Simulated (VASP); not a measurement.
Wanted: the native input for a VASP 6.6.1 run.

| Quantity | Value |
| --- | --- |
| Task | single point |
| Functional | PBE |
| Potentials or basis | VASP PAW PBE potentials, release 64 (Se, Ge_d) |
| Cutoff | 520 eV |
| k mesh | 3 × 7 × 6 |
| Occupations | gaussian, width 0.015 eV |
| Spin | no spin polarisation |
| Further INCAR settings | ALGO = Normal; EDIFF = 1e-07; NBANDS = 50 |

The structure of GeSe lies in POSCAR:

```
GeSe
1.0
   10.7900000000      0.0000000000      0.0000000000
    0.0000000000      3.8200000000      0.0000000000
    0.0000000000      0.0000000000      4.3800000000
Se Ge
4 4
Direct
    0.1480000000      0.2500000000      0.5030000000
    0.6480000000      0.2500000000      0.9970000000
    0.3520000000      0.7500000000      0.0030000000
    0.8520000000      0.7500000000      0.4970000000
    0.8790000000      0.2500000000      0.1060000000
    0.3790000000      0.2500000000      0.3940000000
    0.6210000000      0.7500000000      0.6060000000
    0.1210000000      0.7500000000      0.8940000000
```

The input as run:

INCAR

```
SYSTEM = GeSe
  PREC = Accurate
  ENCUT = 520
  EDIFF = 1E-7
  ISMEAR = 0
  SIGMA = 0.015
  LREAL = .False.
  LASPH = .True.
  NELM = 80
  ALGO = Normal
  ISIF = 2
  LWAVE = .False.
  LCHARG = .False.
  GGA = PE
  NBANDS = 50
```

KPOINTS

```
regular mesh
0
Gamma
  3 7 6
  0 0 0
```

Potentials or basis: VASP PAW PBE potentials, release 64 (Se, Ge_d).

Command:

```console
$ cat potpaw_PBE.64/Se/POTCAR potpaw_PBE.64/Ge_d/POTCAR > POTCAR
$ mpirun -np 1 vasp_std > vasp.out
```

It gave:

```
Pressure               : 3.3 GPa
Largest force          : 0.264 eV/Å
Band gap on the k mesh : 0.63 eV, indirect (least direct gap 0.73 eV)
```

Caveat: an odd mesh through Γ misses points on the zone boundary, where band edges often lie.

Run time: 2.7 min on 1 thread of Intel(R) Xeon(R) Platinum 8488C (Sapphire Rapids) (shared host), peak memory 0.38 GiB.
